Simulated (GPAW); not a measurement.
# NbRh (P4/mmm) in GPAW: band structure with BLYP

Aim: the band structure of NbRh with BLYP.

Everything below comes from runs of GPAW 26.7.0. Logs are shortened: lines on timing, memory, paths and dates and some standing lists are left out, and cuts for length are marked. The log counts tension as positive stress, the text compression.

## 1. The structure

Symmetry: P4/mmm, No. 123, tetragonal system. The conventional cell has a = 2.842 Å, b = 2.842 Å, c = 3.809 Å, α = 90.00°, β = 90.00°, γ = 90.00°. Around Rh (site symmetry 4/mmm) lie 8 Nb at 2.77 Å and 4 Rh at 2.84 Å. Nb (site symmetry 4/mmm) has 8 Rh at 2.77 Å and 4 Nb at 2.84 Å as nearest neighbours.

## 2. Band structure, BLYP

Contents of run.py:

```python
from ase.dft.bandgap import bandgap
from ase.io import read, write
from ase.units import GPa
from gpaw import GPAW, PW, setup_paths

setup_paths.insert(0, '.')

atoms = read('NbRh.xyz')

calc = GPAW(mode=PW(600),
            xc='BLYP',
            kpts={'size': (9, 9, 7), 'gamma': True},
            occupations={'name': 'fermi-dirac', 'width': 0.05},
            nbands=27,
            convergence={'density': 1e-05, 'energy': 1e-05},
            eigensolver='davidson',
            maxiter=150,
            txt='gpaw.txt')
atoms.calc = calc
energy = atoms.get_potential_energy()
forces = atoms.get_forces()
stress = atoms.get_stress()
calc.write('gs.gpw')
write('result.traj', atoms)
print(f'Energy: {energy:.6f} eV')
print('Forces (eV/A):')
print(forces.round(4))
print('Stress (GPa):', (stress / GPa).round(3))
print('Fermi level:', round(calc.get_fermi_level(), 4), 'eV')
print(f'Gap: {bandgap(calc)[0]:.4f} eV, direct: {bandgap(calc, direct=True)[0]:.4f} eV')

path = atoms.cell.bandpath('GXMGZRAZ,XR,MA', npoints=80, eps=1e-4)
bs_calc = calc.fixed_density(kpts=path, symmetry='off', nbands=39,
                             convergence={'bands': 'CBM+6.0', 'eigenstates': 1e-6}, txt='bands.txt')
bs = bs_calc.band_structure()
bs.write('bs.json')
print(f'Gap on the path: {bandgap(bs_calc)[0]:.4f} eV')
```

Contents of NbRh.xyz:

```xyz
2
Lattice="2.8420000000 0.0000000000 0.0000000000 0.0000000000 2.8420000000 0.0000000000 0.0000000000 0.0000000000 3.8090000000" Properties=species:S:1:pos:R:3 pbc="T T T"
Rh     1.4210000000      1.4210000000      1.9045000000
Nb     0.0000000000      0.0000000000      0.0000000000
```

Potentials or basis: PAW data sets generated in the run's folder for this functional, pw.

Launch:

```sh
$ gpaw-setup -f BLYP Nb Rh
$ OMP_NUM_THREADS=1 python run.py
```

gpaw.txt:

```text
__  _  _
 | _ |_)|_||  |
 |__||  | ||/\| - 26.7.0

Input parameters:
  mode=PW(ecut=600.0),
  convergence={'density': 1e-05, 'energy': 1e-05},
  eigensolver=Davidson(niter=2),
  kpts=MonkhorstPack(size=(9, 9, 7), gamma=True),
  maxiter=150,
  nbands=27,
  occupations=Occupations(name='fermi-dirac', width=0.05),
  xc=XC(name='BLYP')

Diagonalizing LCAO Hamiltonian
Converting LCAO to pw mode
   .------.
  /|      |
 * |      |
 | | Rh   |
 | |      |
 | .------.
 |/      /
 Nb-----*

Atoms  # Å, Bohr magnetons
|   | symbol |        x |        y |        z |    initial magnetic moments |
|---|--------|----------|----------|----------|-----------------------------|
| 0 |     Rh | 1.421000 | 1.421000 | 1.904500 | ( 0.0000,  0.0000,  0.0000) |
| 1 |     Nb | 0.000000 | 0.000000 | 0.000000 | ( 0.0000,  0.0000,  0.0000) |

Unit cell  # Å
| periodic |        x |        y |        z |  lengths |    angles |
|----------|----------|----------|----------|----------|-----------|
|      yes | 2.842000 | 0.000000 | 0.000000 | 2.842000 | 90.000000 |
|      yes | 0.000000 | 2.842000 | 0.000000 | 2.842000 | 90.000000 |
|      yes | 0.000000 | 0.000000 | 3.809000 | 3.809000 | 90.000000 |

Number of symmetries: 16
Symmetry operations  # r_c * U_cc + t_c -> r_c
|    | kind |            matrix            |
|----|------|------------------------------|
|  0 |  E   |  1, 0, 0,  0, 1, 0,  0, 0, 1 |
|  1 |  σ   |  1, 0, 0,  0, 1, 0,  0, 0,-1 |
|  2 |  σ   |  1, 0, 0,  0,-1, 0,  0, 0, 1 |
|  3 |  C2  |  1, 0, 0,  0,-1, 0,  0, 0,-1 |
|  4 |  σ   |  0, 1, 0,  1, 0, 0,  0, 0, 1 |
|  5 |  C2  |  0, 1, 0,  1, 0, 0,  0, 0,-1 |
|  6 |  C4  |  0, 1, 0, -1, 0, 0,  0, 0, 1 |
|  7 |  S4  |  0, 1, 0, -1, 0, 0,  0, 0,-1 |
|  8 |  C4  |  0,-1, 0,  1, 0, 0,  0, 0, 1 |
|  9 |  S4  |  0,-1, 0,  1, 0, 0,  0, 0,-1 |
| 10 |  σ   |  0,-1, 0, -1, 0, 0,  0, 0, 1 |
| 11 |  C2  |  0,-1, 0, -1, 0, 0,  0, 0,-1 |
| 12 |  σ   | -1, 0, 0,  0, 1, 0,  0, 0, 1 |
| 13 |  C2  | -1, 0, 0,  0, 1, 0,  0, 0,-1 |
| 14 |  C2  | -1, 0, 0,  0,-1, 0,  0, 0, 1 |
| 15 |  i   | -1, 0, 0,  0,-1, 0,  0, 0,-1 |

BZ-sampling:
  Number of BZ points: 567
  Number of IBZ points: 60

  Monkhorst-Pack size: [9, 9, 7]
  Monkhorst-Pack shift: [0, 0, 0]

K-points  # in reciprocal-cell coordinates
|     |                                coordinates |     weight |
|-----|--------------------------------------------|------------|
|   0 | (  0.00000000,   0.00000000,   0.00000000) | 0.00176367 |
|   1 | (  0.00000000,   0.00000000,   0.14285714) | 0.00352734 |
|   2 | (  0.00000000,   0.00000000,   0.28571429) | 0.00352734 |
|   3 | (  0.00000000,   0.00000000,   0.42857143) | 0.00352734 |
|   4 | (  0.11111111,   0.00000000,   0.00000000) | 0.00705467 |
|   5 | (  0.11111111,   0.00000000,   0.14285714) | 0.01410935 |
|   6 | (  0.11111111,   0.00000000,   0.28571429) | 0.01410935 |
|   7 | (  0.11111111,   0.00000000,   0.42857143) | 0.01410935 |
|   8 | (  0.11111111,   0.11111111,   0.00000000) | 0.00705467 |
|   9 | (  0.11111111,   0.11111111,   0.14285714) | 0.01410935 |
| ... |                                            |            |
|  59 | (  0.44444444,   0.44444444,   0.42857143) | 0.01410935 |

Plane wave coefficients: 1044
Cutoff: 600.0 eV

Spin-components: 1 (collinear spins)
Bands:           27
Projectors:      12
Spin-degeneracy: 2
Datatype:        complex128

Parallelization:
  kpt:    1
  domain: 1
  band:   1

Density:
  Valence electrons: 28.0
  Components: 1
  Grid points: [18 18 24]
  Charge: 0.0  # |e|

Potential:
  Grid points: [18 18 24]

species:
  Rh:
    name:    Rhodium
    Z:       45.0
    valence: 15
    core:    30
    charge:  0.0  # [|e|]
    compensation charges:
      type: gauss
      rc: 0.38  # [Å]
      lmax: 2
    cutoffs:
      filter: 2.48  # [Å]
      core: 2.35  # [Å]
    projectors
    | kind |    occ | energy [eV] | rcut [Å] |
    |------|--------|-------------|----------|
    |   5s |  1.000 |      -4.316 |    1.270 |
    |   4p |  6.000 |     -50.309 |    1.381 |
    |   5p |  0.000 |      -0.870 |    1.381 |
    |   4d |  8.000 |      -5.830 |    1.244 |
    |    s |        |      22.896 |    1.270 |
    |    d |        |      21.381 |    1.244 |

    Using partial waves for Rh as LCAO basis

  Nb:
    name:    Niobium
    Z:       41.0
    valence: 13
    core:    28
    charge:  0.0  # [|e|]
    compensation charges:
      type: gauss
      rc: 0.40  # [Å]
      lmax: 2
    cutoffs:
      filter: 2.35  # [Å]
      core: 1.51  # [Å]
    projectors
    | kind |    occ | energy [eV] | rcut [Å] |
    |------|--------|-------------|----------|
    |   4s |  2.000 |     -58.244 |    1.323 |
    |   5s |  1.000 |      -3.926 |    1.323 |
    |   4p |  6.000 |     -34.375 |    1.323 |
    |   5p |  0.000 |      -1.062 |    1.323 |
    |   4d |  4.000 |      -2.919 |    1.244 |
    |    d |        |      24.292 |    1.244 |

    Using partial waves for Nb as LCAO basis

Reference energy: -234070.327712  # eV

eigensolver:
  Davidson
  Converge bands: occupied
  niter=2

density mixing:
  MSR1-Mixer
  Pratt-step length: 0.05
  Maximum mixing coefficient: 0.75
  Old densities: 10
  SVD Regularization: 0.005
  Good broyden scale: 1.0
  Trust region scale: 1.0
  Backstep threshold: 4.0
  History deletion threshold: 6.0
  Fourier metric: weight=20.0, sigma=0.015

occupation numbers:
  Fermi-Dirac:
    width: 0.0500  # eV

poisson solver:
  ecut: 4800.0  # eV

xc functional:
  name: BLYP with 2 nearest neighbor stencil

convergence criteria:
[... 6 lines left out ...]
|iter     | |      energy | eigst |  dens |
|---------|-|-------------|-------|-------|
|iter:   1| |  -17.115450 | +0.14 |       |
|iter:   2| |  -16.936683 | -1.65 | -1.12 |
|iter:   3| |  -17.755514 | -1.15 | -1.15 |
|iter:   4| |  -16.801444 | -1.42 | -1.06 |
|iter:   5| |  -16.038386 | -2.18 | -1.15 |
|iter:   6| |  -16.027181 | -3.49 | -1.98 |
|iter:   7| |  -16.024890 | -3.89 | -2.30 |
|iter:   8| |  -16.024850 | -4.67 | -3.00 |
|iter:   9| |  -16.024862c| -5.35 | -3.69 |
|iter:  10| |  -16.024863c| -6.04 | -4.34 |
|iter:  11| |  -16.024863c| -6.71 | -4.80 |
|iter:  12| |  -16.024863c| -7.44c| -4.97 |
|iter:  13| |  -16.024863c| -8.08c| -5.88c|

Converged in 13 steps
Energy contributions relative to reference atoms: (reference = -234070.327712)

Energy contributions:
  Kinetic:          10.837738
  Coulomb:         -16.015416
  Zero:             -0.217796
  External:          0.000000
  Xc:              -10.623106
  Entropy:          -0.012566
  Spinorbit:         0.000000
  ----------------------------
  Free energy:     -16.031146
  Extrapolated:    -16.024863

dipole moment: (-10.386531, -10.386531, -13.920583)  # |e|*Ang

Fermi level: 12.731
Eigenvalues  # (at kpt = [0.000, 0.000, 0.000])
| band index |      eig [eV] | occ [0-2] |
|------------|---------------|-----------|
|          0 |       -42.241 |     2.000 |
|        ... |               |           |
|          6 |       -17.822 |     2.000 |
|          7 |         5.817 |     2.000 |
|          8 |         7.309 |     2.000 |
|          9 |         7.750 |     2.000 |
|         10 |        10.435 |     2.000 |
|         11 |        10.435 |     2.000 |
[... 8 lines left out ...]
|         20 |        25.026 |     0.000 |
|         21 |        27.009 |     0.000 |
|        ... |               |           |
|         26 |        34.391 |     0.000 |

No gap
No difference between direct/indirect transitions

Forces  # eV/Ang
|        x |        y |       z |
|----------|----------|---------|
| -0.00000 | -0.00000 | 0.00000 |  # Rh   0
| -0.00000 | -0.00000 | 0.00000 |  # Nb   1

Stress tensor  # eV/Ang^3
|         x |         y |         z |
|-----------|-----------|-----------|
| -0.094782 |  0.000000 |  0.000000 |
|  0.000000 | -0.094782 |  0.000000 |
|  0.000000 |  0.000000 | -0.122277 |

# Writing to gs.gpw (mode='')
```

stdout:

```text
Energy: -16.024863 eV
Forces (eV/A):
[[-0. -0.  0.]
 [-0. -0.  0.]]
Stress (GPa): [-15.186 -15.186 -19.591   0.      0.      0.   ]
Fermi level: 12.731 eV
Gap: 0.0000 eV, direct: 0.0000 eV
Gap on the path: 0.0000 eV
```

Run time: 57 s. Hardware: 1 thread of Arm Neoverse V2, shared host; peak memory 0.26 GiB.

What came out:

| Quantity | Value |
| --- | --- |
| Free energy | -16.0311 eV |
| Pressure | 16.7 GPa |
| Band gap along the path | none (metal or under the smearing width) |

Levels at the corners of the path, in eV from the Fermi level:
```tsv
point	band 11	band 12	band 13	band 14	band 15	band 16	band 17	band 18
Γ	-2.30	-2.30	-0.99	-0.75	1.14	4.06	4.06	4.29
X	-2.80	-1.85	-1.57	-1.42	-1.34	1.20	2.62	2.71
M	-4.89	0.51	1.36	3.56	3.56	3.63	3.63	3.78
Γ	-2.30	-2.30	-0.99	-0.75	1.14	4.06	4.06	4.29
Z	-2.49	-1.56	-1.56	-1.46	-0.58	1.30	1.85	1.85
R	-2.43	-2.41	-0.47	0.98	1.32	1.85	3.14	4.04
A	-3.17	-1.87	-1.87	-1.33	0.52	2.67	5.87	8.65
Z	-2.49	-1.56	-1.56	-1.46	-0.58	1.30	1.85	1.85
X	-2.80	-1.85	-1.57	-1.42	-1.34	1.20	2.62	2.71
R	-2.43	-2.41	-0.47	0.98	1.32	1.85	3.14	4.04
M	-4.89	0.51	1.36	3.56	3.56	3.63	3.63	3.78
A	-3.17	-1.87	-1.87	-1.33	0.52	2.67	5.87	8.65
```

Caveat: so large a pressure means that the cell lies far from this level's equilibrium, or that cutoff or potentials fall short.
